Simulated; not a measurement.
A 3-atom cell of MgO₂ (R-3m) from a materials database, relaxed with r2SCAN, was run under altered settings. All numbers are computed, without spin polarisation but where a row says otherwise.

```yaml
crystal:
  lattice:
    - [1.57848, 0.91134, 3.46190]
    - [-1.57848, 0.91134, 3.46190]
    - [0.00000, -1.82267, 3.46190]
  atoms:
    - { symbol: Mg, position: [0.00000, 0.00000, 0.00000] }
    - { symbol: O, position: [0.42912, 0.42912, 0.42912] }
    - { symbol: O, position: [0.57088, 0.57088, 0.57088] }
```

The base run's other keys:
```yaml
kpoints:
  mp_grid: { grid: [4, 4, 4] }
hamiltonian:
  xc: hse06
scf:
  occupations: { method: fixed }
  n_extra_bands: 4
```

It takes 14 iterations with 587 plane waves at 420 eV and 13 k points, and leaves a mean stress of -1.39 GPa. The gap over this mesh is 4.750 eV. It ran on 4 threads of Arm Neoverse N1, on a shared host.

Outcomes, with energy and stress as changes against the base:
```
                                 setting            outcome  ΔF (meV/atom)  Δ mean stress (GPa)  gap on the mesh (eV)  iterations  wall time
                    hamiltonian.xc: pbe0          converged              –                  0.0                 5.530          15      5.6 s
PBE hybrid, exx coeff 0.2, omega 0.3 1/Å          converged              –                 +1.4                 4.071          12      5.4 s
                 hamiltonian.xc: lc_wpbe          converged              –                 -0.9                10.782          15        7 s
                      basis.ecutwfc: 300  converged, warned           +273                 -0.3                 4.756          14      3.8 s
```
A dash marks a value that wasn't obtained or can't be compared. Stress is positive in compression. The base took 6.2 s.

- hamiltonian.xc: pbe0. The mean stress moves by 0.0 GPa and the gap on the mesh by +0.780 eV (to 5.530). It's another functional on the same cell, so totals aren't comparable.
- PBE hybrid, exx coeff 0.2, omega 0.3 1/Å. That is 20 % exact exchange, screened with ω = 0.3 1/Å, against HSE06's 25 % screened at 0.208 1/Å. The mean stress moves by +1.4 GPa and the gap on the mesh by -0.679 eV (to 4.071). Totals of different functionals aren't comparable.
- hamiltonian.xc: lc_wpbe. The mean stress moves by -0.9 GPa (single components by up to 2.8) and the gap on the mesh by +6.032 eV (to 10.782). It's another functional on the same cell, so totals aren't comparable.
- basis.ecutwfc: 300. 375 plane waves in place of 587. The free energy moves by +273 meV an atom, the mean stress by -0.3 GPa and the gap on the mesh by +0.007 eV (to 4.756). The basis is too small: these are errors of the cutoff. Warned: cutoff below recommended.

The stress of a hybrid is loosely converged in these runs.

The meshes of the hybrids are coarse, so their gaps aren't converged to the digits shown.
